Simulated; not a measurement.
## Settings compared: SrSeO$_{3}$

Run with:

```bash
dft run input.yaml --threads 1 --pin off --max-ram 2560MiB --backend cpu --events-out ev --progress --plain --runs-dir out
```

input.yaml:

```yaml
crystal:
  lattice:
    - [6.651788, 0.0, 0.0]
    - [0.0, 5.542887, 0.0]
    - [-1.350201, 0.0, 4.303485]
  atoms:
    - { symbol: Sr, position: [0.7016, 0.25, 0.3473] }
    - { symbol: Sr, position: [0.2984, 0.75, 0.6527] }
    - { symbol: Se, position: [0.1566, 0.25, 0.0639] }
    - { symbol: Se, position: [0.8434, 0.75, 0.9361] }
    - { symbol: O, position: [0.1081, 0.25, 0.6735] }
    - { symbol: O, position: [0.8919, 0.75, 0.3265] }
    - { symbol: O, position: [0.3287, 0.4855, 0.1743] }
    - { symbol: O, position: [0.6713, 0.9855, 0.8257] }
    - { symbol: O, position: [0.6713, 0.5145, 0.8257] }
    - { symbol: O, position: [0.3287, 0.0145, 0.1743] }
  symmetry: { tolerance: 0.0003 }
kpoints:
  mp_grid: { grid: [3, 3, 4], shift: [0, 0, 0] }
magnetization:
  spin_polarized: false
scf:
  occupations: { method: fermi_dirac }
hamiltonian:
  pseudopotentials: { kind: paw }
  xc: pbe
basis:
  ecutwfc: 420
output:
  forces: true
  stress: true
  eigenvalues: true
  write_density: true
  write_potential: true
  elf: true
  volumetric_format: npy
```

Origin of the cell: a database entry, scaled a little.

The smearing width isn't typed, so it takes its default of 0.1 eV.

Output of this run (shortened):

```
Pseudopotentials: kind: paw
Pseudopotential: Sr, paw, valence charge 10, recommended cutoff 420 eV (normal), Sr.paw
Pseudopotential: Se, paw, valence charge 16, recommended cutoff 420 eV (normal), Se.paw
Pseudopotential: O, paw, valence charge 6, recommended cutoff 420 eV (normal), O.paw
Functional definition: PBE
  exchange = pbe_x(kappa = kappa, mu = beta*pi^2/3)
  correlation = pbe_c(beta = beta)
Crystal: 10 atoms, lattice volume = 158.670 Å³
Basis set: ecut = 420 eV, 3109 PW (Γ), exchange–correlation on 90×80×64 points (8 copies of the dense FFT grid, shifted against one another)
Bands: 54, of which v1, the nominal top of the filled ones, is band 44 counted from 1 (43 counted from 0)
Symmetry: 4 space group operations
Space group: P21/m (ITA 11), of the structure as read, at distance tolerance 1.6e-3 Å
[… 7 lines left out …]
Initial density: superposition of atomic densities (neutral atoms: chi_scale 0, normalization atom), corrected by the library's trained network
Functional: x = pbe(κ = 0.804, μ = 0.219515), c = pbe(β = 0.066725)
SCF iter   1: F=—  HF=-21435.238205 eV  Δρ=1.74e-3  dr2=2.47e-3
SCF iter   2: F=—  HF=-21435.242535 eV  Δρ=9.82e-4  dr2=7.68e-4
SCF iter   3: F=—  HF=-21435.243467 eV  Δρ=4.66e-4  dr2=2.02e-4
SCF iter   4: F=—  HF=-21435.243854 eV  Δρ=1.51e-4  dr2=3.75e-5
SCF iter   5: F=—  HF=-21435.243812 eV  Δρ=6.53e-5  dr2=9.49e-6
SCF iter   6: F=—  HF=-21435.243821 eV  Δρ=3.35e-5  dr2=1.79e-6
SCF iter   7: F=—  HF=-21435.243822 eV  Δρ=1.32e-5  dr2=2.41e-7
SCF iter   8: F=-21435.243822 eV  HF=-21435.243822 eV  Δρ=3.99e-6  dr2=2.64e-8
SCF 1 converged in 8 iterations: F = -21435.243822 eV  dr2 = 2.64e-8
SCF converged after 8 iterations
Free energy (F): -21435.243822 eV
Harris-Foulkes:  -21435.243822 eV  (|F-HF|=4.11e-8)
Internal energy: -21435.243822 eV  (E = F + TS)
E sigma→0 (E₀):  -21435.243822 eV
Fermi energy:    8.304047 eV
--- Per-component energies (eV) ---
  E_band       = -1071.876389
  E_kinetic    = 1777.166890
  E_local      = -9268.798231  (includes V_loc(G=0)·N_el)
  E_nonlocal   = -483.875554
  E_hartree    = 3932.433047
  E_xc         = -998.357778
  E_vxc        = -1086.220966  (∫ρ·V_xc dr)
  E_paw        = -10169.939607  (= ΣΔE_a)
  E_vpaw       = 124.969838  (= ΣTr[D̂ρ^β])
  E_aug_tail   = 0.013654  (compensation charges beyond the density's cutoff)
  E_ewald      = -6223.886244
  E_smearing   = -0.000000  (= −TS)
  Σ components = -21435.243822   (vs F -21435.243822, Δ=0.00e0)
--- Forces (eV/Å), atoms counted from 1 ---
  atom   1  Sr    -0.146653     0.000000    -0.027949
  atom   2  Sr     0.146653    -0.000000     0.027949
  atom   3  Se    -0.351554    -0.000000     0.538251
  atom   4  Se     0.351554     0.000000    -0.538251
  atom   5  O     -0.018196     0.000000    -0.814545
  atom   6  O      0.018196    -0.000000     0.814545
  atom   7  O      0.196337     0.530155     0.153407
  atom   8  O     -0.196337     0.530155    -0.153407
  atom   9  O     -0.196337    -0.530155    -0.153407
  atom  10  O      0.196337    -0.530155     0.153407
  max |Σ_I F_I| component: 2.22e-16 eV/Å
--- Stress (GPa, compression-positive) ---
        0.983864      -0.000000       0.120923
       -0.000000       2.645653      -0.000000
        0.120926      -0.000000       2.507588
  P = ⅓ Tr σ = 2.0457 GPa (20.457 kbar)
```

The same input was run again with these changes:

1. `scf.mixing.preconditioner` default → none
2. `scf.mixing.algorithm` default → anderson; `scf.mixing.beta` default → 0.5; `basis.ecutwfc` 420 → "700 eV"; `scf.n_extra_bands` default → 32
3. `scf.convergence.dr2_threshold` default → 1.0e-06; `basis.xc_grid` default → 3

| run | end | SCF iterations | P (GPa) | max force component (eV/Å) | moment (μB) | ΔE(σ→0) (meV/atom) |
| --- | --- | --- | --- | --- | --- | --- |
| base | converged | 8 | 2.05 | 0.815 | – | 0 |
| 1 | converged | 7 | 2.05 | 0.815 | – | 0.00 |
| 2 | converged | 8 | 2.03 | 0.811 | – | -4.18 |
| 3 | converged | 7 | 2.05 | 0.815 | – | -0.01 |

Energies are compared only where functional, datasets, charge and starting cell are the same.

Run 3: the SCF threshold is loose for forces.

The base run ran for 10 s on 1 thread of Arm Neoverse V2, with other jobs on the host, peak memory 0.43 GiB, from the program's own first density.
